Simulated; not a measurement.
**Substitutions in Au**

The calculation used DFT r2SCAN, scalar-relativistic, plane waves, PAW. Settings: 500 eV cutoff, 18×18×18 k-mesh, Gaussian smearing of 0.10 eV, no spin polarisation.

The relaxed crystal:

```cif
data_structure
_symmetry_space_group_name_H-M 'Im-3m'
_symmetry_Int_Tables_number 229
_cell_length_a 3.2754
_cell_length_b 3.2754
_cell_length_c 3.2754
_cell_angle_alpha 90.000
_cell_angle_beta 90.000
_cell_angle_gamma 90.000
_cell_volume 35.14
loop_
_atom_site_label
_atom_site_type_symbol
_atom_site_symmetry_multiplicity
_atom_site_Wyckoff_symbol
_atom_site_fract_x
_atom_site_fract_y
_atom_site_fract_z
_atom_site_occupancy
Au1 Au 2 a 0.00000 0.00000 0.00000 1
```

Each substitution replaces an element on all its sites; cell and atoms are then relaxed within the symmetry of the start. The crystals needn't be the stable forms of their compositions. Lengths are those of the primitive cell. Mesh and smearing follow each crystal's size and gap, and all runs are without spin polarisation.

Energies of formation count from the elements' standard states in the same functional (gases as molecules, bromine and mercury as crystals, carbon as graphite, phosphorus as black phosphorus), at zero temperature and without zero-point motion.

Spin-orbit coupling is left out, which matters for the bands and energies of heavy elements.

```tsv
formula	V (Å³/atom)	a (Å)	b (Å)	c (Å)	gap (eV)	space group	ΔH_f (eV/atom)
Au	17.57	2.837	2.837	2.837	metal	Im-3m (229)	0.020
```

One substitution gave 11.47 Å³/atom, a metal and a formation energy of 0.039 eV/atom. Which?
A. Au→Ag
B. Au→Pt
C. Au→Hg
D. Au→Cu

D. Cu.

Cost: 10 of the runs behind this needed 7.5 to 43 s of wall time each (median 18 s), on one thread of various AMD EPYC, Arm Neoverse and Intel Xeon processors (where recorded). Launch command of the longest: `dft run input.yaml --threads 1 --pin off --max-ram 2560MiB --backend cpu --events-out ev --progress --plain --runs-dir out`. Some hosts were shared, and the program was a development build.
